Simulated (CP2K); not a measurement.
An input for CP2K 2026.2 (MgTe):

File mgte_scf.inp:

```
&GLOBAL
  PROJECT mgte_scf
  RUN_TYPE ENERGY_FORCE
  PRINT_LEVEL LOW
&END GLOBAL
&FORCE_EVAL
  METHOD QS
  STRESS_TENSOR ANALYTICAL
  &DFT
    BASIS_SET_FILE_NAME BASIS_MOLOPT.dat
    POTENTIAL_FILE_NAME GTH_POTENTIALS
    &MGRID
      CUTOFF 1400
      REL_CUTOFF 60
      NGRIDS 4
    &END MGRID
    &QS
      METHOD GPW
      EPS_DEFAULT 1.0E-10
    &END QS
    &KPOINTS
      SCHEME MONKHORST-PACK 8 8 8
      GAMMA_CENTERED T
      SYMMETRY T
      SYMMETRY_BACKEND SPGLIB
    &END KPOINTS
    &SCF
      SCF_GUESS ATOMIC
      EPS_SCF 1.0E-6
      MAX_SCF 100
      ADDED_MOS 1
      CHOLESKY OFF
      EPS_EIGVAL 1.0E-7
      &DIAGONALIZATION ON
        ALGORITHM STANDARD
      &END DIAGONALIZATION
      &MIXING ON
        METHOD BROYDEN_MIXING
        ALPHA 0.4
        BETA 1.5
        NBUFFER 8
      &END MIXING
      &SMEAR ON
        METHOD FERMI_DIRAC
        ELECTRONIC_TEMPERATURE [K] 116.045
      &END SMEAR
    &END SCF
    &XC
      &XC_FUNCTIONAL PBE
      &END XC_FUNCTIONAL
    &END XC
    &PRINT
      &KPOINTS ON
      &END KPOINTS
      &MULLIKEN ON
      &END MULLIKEN
      &MO ON
        ENERGIES T
        OCCUPATION_NUMBERS T
        &EACH
          QS_SCF 0
        &END EACH
        ADD_LAST NUMERIC
      &END MO
      &LOWDIN ON
      &END LOWDIN
      &HIRSHFELD ON
        SHAPE_FUNCTION DENSITY
      &END HIRSHFELD
    &END PRINT
  &END DFT
  &SUBSYS
    &CELL
      A 4.2036016329 0.0000000000 0.0000000000
      B 2.1018008164 3.6404258014 0.0000000000
      C 2.1018008164 1.2134752671 3.4322263608
      PERIODIC XYZ
    &END CELL
    &COORD
      SCALED
      Te  0.5000000000 0.5000000000 0.5000000000
      Mg  0.0000000000 0.0000000000 0.0000000000
    &END COORD
    &KIND Te
      BASIS_SET SZV-MOLOPT-SR-GTH-q6
      POTENTIAL GTH-PBE-q6
    &END KIND
    &KIND Mg
      BASIS_SET SZV-MOLOPT-SR-GTH-q10
      POTENTIAL GTH-PBE-q10
    &END KIND
    &PRINT
      &ATOMIC_COORDINATES ON
      &END ATOMIC_COORDINATES
      &CELL ON
      &END CELL
    &END PRINT
  &END SUBSYS
  &PRINT
    &FORCES ON
    &END FORCES
    &STRESS_TENSOR ON
    &END STRESS_TENSOR
  &END PRINT
&END FORCE_EVAL
```

Potentials or basis: GTH_POTENTIALS Te GTH-PBE-q6, Mg GTH-PBE-q10; SZV-MOLOPT-SR-GTH basis.

Run with:

```sh
$ OMP_NUM_THREADS=1 cp2k.psmp -i mgte_scf.inp -o mgte_scf.out
```

Task: Does this run start?

Result: The run stopped without a result. It printed:

mgte_scf.out:

```text

 CP2K| version string:                                       CP2K version 2026.2
 CP2K| Input file name                                              mgte_scf.inp

 GLOBAL| Force Environment number                                              1
 GLOBAL| Basis set file name                                    BASIS_MOLOPT.dat
 GLOBAL| Potential file name                                      GTH_POTENTIALS
 GLOBAL| MM Potential file name                                     MM_POTENTIAL
 GLOBAL| Coordinate file name                                      __STD_INPUT__
 GLOBAL| Method name                                                        CP2K
[... 36 lines left out ...]
 *******************************************************************************
 *   ___                                                                       *
 *  /   \                                                                      *
 * [ABORT] The specified OLD file <BASIS_MOLOPT.dat> cannot be opened. It does *
 *  \___/                     not exist. Data directory path:                  *
 *    |           <dir>      *
 *  O/|                                                                        *
 * /| |                                                                        *
 * / \                                                   common/cp_files.F:406 *
 *******************************************************************************

 ===== Routine Calling Stack =====

            3 read_qs_kind
            2 create_qs_kind_set
            1 CP2K
```

Time and hardware: the PBE single point behind this (2 atoms in its input) lasted 0.17 s of wall time on one thread of Arm Neoverse V2. The host was shared with other jobs.
